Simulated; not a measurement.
# ZnS: two-dimensional strain map

The calculation used DFT r2SCAN, scalar-relativistic, plane waves, PAW. Cutoff 500 eV, Γ-centred 8×8×8 k-points, Gaussian smearing of 0.05 eV. No spin polarisation. Energies are free energies at this smearing, counted from the undisturbed cell; pressure is positive in compression.

Zero of the scan (as given, not relaxed at this level; it stands at -0.9 GPa):

```xyz
2
Lattice="0.0000 2.7046 2.7046 2.7046 0.0000 2.7046 2.7046 2.7046 0.0000" Properties=species:S:1:pos:R:3 pbc="T T T"
Zn    0.0000    0.0000    0.0000
S     4.0570    4.0570    4.0570
```

The cell is strained by p along both x and y and by q along z, fractional coordinates fixed. Points are written (p, q).

p was sampled at -0.080, -0.040, 0.000, 0.040, 0.080 and q at -0.080, -0.040, 0.000, 0.040, 0.080.

**Question.** Where on the computed points is the energy highest, and how high?

**Answer.** At (-0.080, -0.080): 330.6 meV/atom.

**Question.** Away from (0, 0), which computed point is lowest?

**Answer.** (0.000, -0.040): 6.3 meV/atom.

The map, in meV/atom:

| p \ q | -0.080 | -0.040 | 0.000 | 0.040 | 0.080 |
| --- | --- | --- | --- | --- | --- |
| -0.080 | 330.6 | 217.6 | 140.4 | 95.8 | 80.5 |
| -0.040 | 129.6 | 64.3 | 27.3 | 16.1 | 28.4 |
| 0.000 | 35.1 | 6.3 | 0.0 | 14.2 | 47.2 |
| 0.040 | 22.4 | 21.5 | 38.4 | 71.5 | 119.7 |
| 0.080 | 72.4 | 92.4 | 126.5 | 173.7 | 232.8 |

Timing: 25 of the runs behind this (r2SCAN single point; inputs of 2 atoms) took 5.2 to 18 s of wall time each (median 14 s), on one thread of Arm Neoverse V1 or Intel Xeon at 2.5 GHz (Skylake/Cascade Lake). Launch command: `dft run input.yaml --threads 1 --pin off --max-ram 2560MiB --backend cpu --events-out ev --progress --plain --runs-dir out`. The hosts were shared, and the program was a development build.
